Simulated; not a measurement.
**W2N3: clamped-ion strain scan**

These are results of an electronic-structure code, DFT PBE, scalar-relativistic, plane waves, PAW, not measurements. Cutoff 420 eV, Γ-centred 10×10×8 k-points, Gaussian smearing of 0.15 eV. Spin–orbit coupling is left out, which can shift energies with elements as heavy as these. No spin polarisation. Energies are free energies at this smearing, counted from the undisturbed cell; pressure is positive in compression.

Reference structure (relaxed at this level; it needn't be the usual structure):

```
W N
1.0
     2.51058   -4.32084    0.00045
     2.51058    4.32084    0.00045
    -1.68977    0.00000    5.09257
W N
4 6
Direct
  0.00608 0.66919 0.00859
  0.32285 0.32285 0.98406
  0.66919 0.00608 0.00859
  0.50854 0.50854 0.52287
  0.90711 0.90711 0.75020
  0.25417 0.58840 0.74774
  0.58840 0.25417 0.74774
  0.41933 0.73518 0.25000
  0.09649 0.09649 0.25221
  0.73518 0.41933 0.25000
```

The cell is strained by ε times the Voigt pattern (0, 0, 0, 1, 0, 0) (xx, yy, zz, yz, xz, xy; engineering shear) with fractional coordinates fixed. The cell is metallic on the mesh throughout.

| ε | ΔE (meV/atom) |
| --- | --- |
| -0.0600 | 29.2 |
| -0.0300 | 7.3 |
| 0.0000 | 0.0 |
| 0.0450 | 16.4 |

Task: Predict the pressure (GPa) at each point.

Result:
| ε | pressure (GPa) |
| --- | --- |
| -0.0600 | 1.5 |
| -0.0300 | 0.4 |
| 0.0000 | 0.0 |
| 0.0450 | 0.8 |

Cost: 4 runs of about 18 core-minutes in all, on Arm Neoverse V1 (shared hosts).